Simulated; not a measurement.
# TiO: strain energy, fitted

TiO, P-62m, a = 5.065 Å, c = 2.910 Å. This isn't the usual stable structure of the compound. The program: PBE+U, PAW, 420 eV, Γ-centred 12×12×12 mesh on 6 atoms, Gaussian smearing 0.10 eV; U_eff Ti 4.00 eV; no spin polarisation. Series: biaxial strain in the a-b plane, c and atoms relaxed; x is the strain in per cent. y is the free energy over the unstrained cell, V0 = 10.775 Å³/atom.

| x (%) | y (meV/atom) |
| --- | --- |
| -3.0 | 24.05 |
| -2.0 | ? |
| -1.0 | 2.55 |
| 0.0 | 0.00 |
| 1.0 | 2.43 |
| 2.0 | 9.67 |
| 3.0 | 21.51 |

Question: Fit y = c2 x² + c3 x³ to the other rows, turn c2 into a modulus, and predict the missing energy.

Answer: Least squares on the rows shown. y = 2.5290 x² − 0.047420 x³. In eV per unit strain² c2 is 25.29; M is the biaxial modulus (E = M V0 ε²): 25.29 × 160.2 / (10.775) = 376 GPa. At x = -2.0 the fit asked for gives 10.50 meV/atom. The run gave 10.46 meV/atom, so the fit is 0.04 meV/atom too high, within the rms miss on the fitted rows (0.04 meV/atom).

Spin polarisation was left out, and a magnetic state may lie lower.

Wall-clock times with 6 atoms in the input, where recorded: PBE+U single point, 39 s; PBE+U cell relaxation (6 runs), 2.4 to 3.2 min each. They ran on one thread of Arm Neoverse V2. The times give a sense of scale, and aren't a controlled comparison. The hosts were shared, so the times are rough. The program was a development build.
